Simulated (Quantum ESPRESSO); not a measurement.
Crystal: ZrTiN2.

```
Zr Ti N
1.0
     3.15874    0.00000    0.00000
     0.00000    3.15874    0.00000
     0.00000    0.00000    4.45966
Zr Ti N
1 1 2
Direct
  0.00000 0.00000 0.00000
  0.50000 0.50000 0.50000
  0.50000 0.50000 0.00000
  0.00000 0.00000 0.50000
```

The cell comes from a database or a generator and needn't be the stable form of this composition.

| Quantity | Value |
| --- | --- |
| Program | Quantum ESPRESSO 7.5 |
| Task | single point |
| Functional | PBE |
| Potentials or basis | SSSP 1.3 efficiency PBE |
| Cutoff | 816 eV |
| Density cutoff | 6531 eV |
| k mesh | 8 × 8 × 6 |
| Occupations | fermi-dirac, width 0.05 eV |
| Spin | no spin polarisation |

On this cell: pressure -3.1 GPa; largest force under 0.003 eV/Å; band gap on the k mesh none (metal or under the smearing width).

The same run follows on a disturbed copy (atoms moved at random, drawn with an rms of 0.05 Å):

```
Zr Ti N
1.0
     3.15874    0.00000    0.00000
     0.00000    3.15874    0.00000
     0.00000    0.00000    4.45966
Zr Ti N
1 1 2
Direct
  0.99415 0.00377 0.00921
  0.50149 0.49707 0.49908
  0.50685 0.50231 0.99477
  0.01507 0.99389 0.51393
```

Question: What does the disturbed cell give?

Answer: The energy (extrapolated to zero smearing) moves by +11.6 meV/atom; pressure -2.8 GPa; largest force 0.693 eV/Å; band gap on the k mesh none (metal or under the smearing width).

Forces on the atoms (eV/Å):
```
Zr   0.644 -0.178 -0.185
Ti   0.094  0.054  0.317
N   -0.425 -0.013  0.392
N   -0.313  0.137 -0.523
```

Stress tensor (GPa, compression positive):
```
-3.15 -0.08  0.08
-0.08 -3.09 -0.02
 0.08 -0.02 -2.24
```

Cost: of two timed runs behind this (PBE single point; inputs of 4 atoms), the shorter took 62 s of wall time and the longer 2.9 min, on one thread of Arm Neoverse V2. Launch command: `OMP_NUM_THREADS=1 pw.x -in pw.in > pw.out`. The hosts were shared with other jobs.
